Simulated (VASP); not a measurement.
Set up this calculation in VASP 6.6.1, as the native input.

```yaml
Task: single point
Functional: PBE
Potentials_or_basis: VASP PAW PBE potentials, release 64 (Cu, Ni)
Cutoff: 520 eV
k_mesh: 21 × 21 × 21
Occupations: gaussian, width 0.1 eV
Spin: no spin polarisation
Dipole_correction: no
Further_INCAR_settings: ALGO = Fast; EDIFF = 1e-06; NBANDS = 18
```

The structure of CuNi lies in POSCAR:

```
CuNi
1.0
    1.2497283481      0.7215309982      4.1121185081
   -1.2497283481      0.7215309982      4.1121185081
    0.0000000000     -1.4430619964      4.1121185081
Cu Ni
1 1
Direct
    0.0000000000      0.0000000000      0.0000000000
    0.5000000000      0.5000000000      0.5000000000
```

The cell comes from a database or a generator and needn't be the stable form of this composition.

These files were run (other wordings do the same):

INCAR

```
PREC     = Accurate       # precision mode
ENCUT    = 520            # plane-wave cutoff, eV
EDIFF    = 1E-6           # SCF threshold, eV
ISMEAR   = 0              # smearing method
SIGMA    = 0.1            # smearing width, eV
LREAL    = False          # projectors in reciprocal space
LASPH    = True           # aspherical terms in the spheres
NELM     = 100            # most SCF steps
ALGO     = Fast           # electronic algorithm
ISIF     = 2              # what is computed and relaxed
LWAVE    = False          # write WAVECAR
LCHARG   = False          # write CHGCAR
GGA      = PE             # functional
NBANDS   = 18             # bands
```

KPOINTS

```
Automatic mesh
0
Gamma
  21 21 21
```

Potentials or basis: VASP PAW PBE potentials, release 64 (Cu, Ni).

The run is started by

```sh
$ cat potpaw_PBE.64/Cu/POTCAR potpaw_PBE.64/Ni/POTCAR > POTCAR
$ mpirun -np 1 vasp_std > vasp.out
```

Results of the run:

```yaml
Pressure: 3.6 GPa
Band_gap_on_the_k_mesh: none (metal or under the smearing width)
```

It took 7 min on 1 thread of Intel(R) Xeon(R) Platinum 8488C (Sapphire Rapids) (shared host), peak memory 0.5 GiB.
